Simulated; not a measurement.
**What is wrong with this input? (TiSi)**

Someone meant to compute TiSi with r2SCAN, plane waves and PAW and wrote this input.

```yaml
crystal:
  lattice:
    - [3.798949, 0.0, 0.0]
    - [0.0, 1.806697, 2.139481]
    - [0.0, -1.806697, 2.139481]
  atoms:
    - { symbol: Ti, position: [0.0, 0.0, 0.1919] }
    - { symbol: Si, position: [1.8995, 0.0, 2.3819] }
basis:
  ecutwfc: 500
kpoints:
  mp_grid: { grid: [6, 8, 8] }
hamiltonian:
  xc: r2scan
scf:
  occupations: { method: gaussian, width: 0.1 }
  max_iter: 79
output:
  forces: true
  stress: true
  eigenvalues: true
```

Command:

```bash
dft run input.yaml --threads 1 --pin off --max-ram 2560MiB --backend cpu --events-out ev --progress --plain --runs-dir out
```

The program printed (HF is the Harris–Foulkes energy, dr2 the density residual in eV):

```text
Basis set: ecut = 500 eV, 741 PW (Γ), exchange–correlation on 120×96×96 points (64 copies of the dense FFT grid, shifted against one another)
Bands: 12, of which v1, the nominal top of the filled ones, is band 8 counted from 1 (7 counted from 0)
Symmetry: 1 space group operations
Space group: P1 (ITA 1), of the structure as read, at distance tolerance 3.1e-5 Å
k-points: 196 of 384 (time reversal used)
PAW frozen core: Ti, regenerated for the run's functional (the file was generated under x = pbe(κ = 0.804, μ = 0.2195), c = pbe(β = 0.0667))
PAW frozen core: Si, regenerated for the run's functional (the file was generated under x = pbe(κ = 0.804, μ = 0.2195), c = pbe(β = 0.0667))
Initial density: superposition of atomic densities, corrected by the library's trained network
SCF iter   1: HF=-22377.761198 eV  Δρ=9.31e0  dr2=1.89e4  dr2_τ=3.47e2
SCF iter   2: HF=-6789.191908 eV  Δρ=4.36e0  dr2=4.33e3  dr2_τ=1.11e6
SCF iter   3: HF=-3308.214635 eV  Δρ=1.96e0  dr2=1.15e3  dr2_τ=1.12e2
SCF iter   4: HF=-2892.806673 eV  Δρ=6.92e-1  dr2=8.77e1  dr2_τ=1.42e2
   ...
SCF iter  11: HF=-2861.373496 eV  Δρ=4.53e-4  dr2=5.64e-5  dr2_τ=1.04e-6
SCF iter  12: HF=-2861.373486 eV  Δρ=6.92e-5  dr2=1.06e-6  dr2_τ=4.30e-8
SCF iter  13: F=-2861.373486 eV  HF=-2861.373486 eV  Δρ=1.43e-5  dr2=4.11e-8  dr2_τ=5.26e-9
SCF 1 converged in 13 iterations: F = -2861.373486 eV  dr2 = 4.11e-8
SCF converged after 13 iterations
Free energy (F): -2861.373486 eV
E sigma→0 (E₀):  -2861.370804 eV
Entropy (-TS):   -0.005365 eV (-2.682 meV/atom)
Fermi energy:    8.945240 eV
--- Forces (eV/Å), atoms counted from 1 ---
  atom   1  Ti   674.55382829   605.53794403  -715.30384417
  atom   2  Si  -674.55556896  -605.53862107   715.30369351
--- Stress (GPa, compression-positive) ---
     1391.830012    1261.847799   -1490.535612
     1261.847586    1126.990419   -1345.388177
    -1490.535808   -1345.388690    1583.770030
  P = ⅓ Tr σ = 1367.5302 GPa (13675.302 kbar)
```

Task: The run converged, but its numbers aren't those of the intended crystal and state. Why?

Result: The fault is Cartesian positions typed as fractional ones. The positions, taken modulo the cell, no longer form the crystal. The cure is fractional positions.

The change to the input (which also takes the mesh and iteration limit of the reference run):

```diff
 crystal:
   atoms:
-    - { symbol: Ti, position: [0.0, 0.0, 0.1919] }
-    - { symbol: Si, position: [1.8995, 0.0, 2.3819] }
+    - { symbol: Ti, position: [0.0, 0.044836, 0.044836] }
+    - { symbol: Si, position: [0.5, 0.556664, 0.556664] }
 kpoints:
-  mp_grid: { grid: [6, 8, 8] }
+  mp_grid: { grid: [12, 16, 16] }
 scf:
-  max_iter: 79
```

The mended run converges, with a pressure of -1.93 GPa, a largest force of 0.043 eV/Å, no gap. The faulty run's energy lay 142 eV per atom higher.

The mended run took 50 s on 1 thread of Intel(R) Xeon(R) Platinum 8259CL CPU @ 2.50GHz (Skylake/Cascade Lake), on a shared host, peak memory 0.66 GiB.